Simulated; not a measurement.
# CaC2N2O2: ¹⁷O NMR of the central transition

Cell: a computed structure from the Materials Project (it need not be an observed phase), atoms as given.

Space group R3c:H (No. 161); a = 11.5857, c = 12.1886 Å, γ = 120.00°.

```
site  Wyckoff  site symmetry       x       y       z
  Ca      18b              1  0.6456  0.6402  0.3915
  C7      18b              1  0.0864  0.9558  0.5093
 C13      18b              1  0.0171  0.8945  0.7500
 N19      18b              1  0.1352  0.0890  0.5078
 N25      18b              1  0.1267  0.0180  0.7512
 O31      18b              1  0.1668  0.9081  0.5153
 O37      18b              1  0.0385  0.7945  0.7439
```

One atom of each set is listed; the run and its k-mesh use a cell of 42 atoms with edges of 7.83, 7.83, 7.83 Å.

The numbers come from a DFT calculation (r2SCAN, plane waves and PAW, scalar-relativistic, 500 eV cutoff, Γ-centred 3×3×3 k-points, Fermi–Dirac smearing 0.02 eV).

¹⁷O has I = 5/2 and Q = -25.58 mb (Pyykkö 2018); at 16.4 T its Larmor frequency is ν₀ = 94.7 MHz. Only the quadrupole interaction is simulated: positions count from each site's isotropic chemical shift, and J coupling is left out, as are shift anisotropy and dipolar coupling, which fast spinning averages.

Question: Give C_Q, η, the quadrupolar product P_Q = |C_Q|(1 + η²/3)^½, the second-order isotropic shift and the breadth of the pattern (fast magic-angle spinning) for each O site.

Answer: 

```tsv
site	first shell	C_Q (MHz)	η	P_Q (MHz)	δ_QIS (ppm)	breadth (kHz)
O31	1 C at 1.30 Å; also 3 Ca at 2.45–2.94 Å	-7.57	0.97	8.68	-50.4	10.5
O37	1 C at 1.30 Å; also 3 Ca at 2.40–2.80 Å	-7.64	0.92	8.66	-50.2	10.6
```

δ_QIS = −(ν_Q²/30ν₀²)[I(I+1) − 3/4](1 + η²/3) × 10⁶ ppm with ν_Q = 3|C_Q|/[2I(2I−1)]; it falls as 1/B₀² in ppm, and the breadth as 1/B₀ in kHz.

At this cell the principal stresses reach 6 GPa in size with r2SCAN, which can matter for small gradients. The largest force is 0.9 eV/Å, so the atoms aren't at the calculated equilibrium and relaxing them would move these values.

The run behind this (42 atoms in its input) took 3.2 min on one thread of Arm Neoverse V1. Command: `dft run input.yaml --threads 1 --pin off --max-ram 2560MiB --backend cpu --events-out ev --progress --plain --runs-dir out`. The host was shared, so the time is rough. The program was a development build.
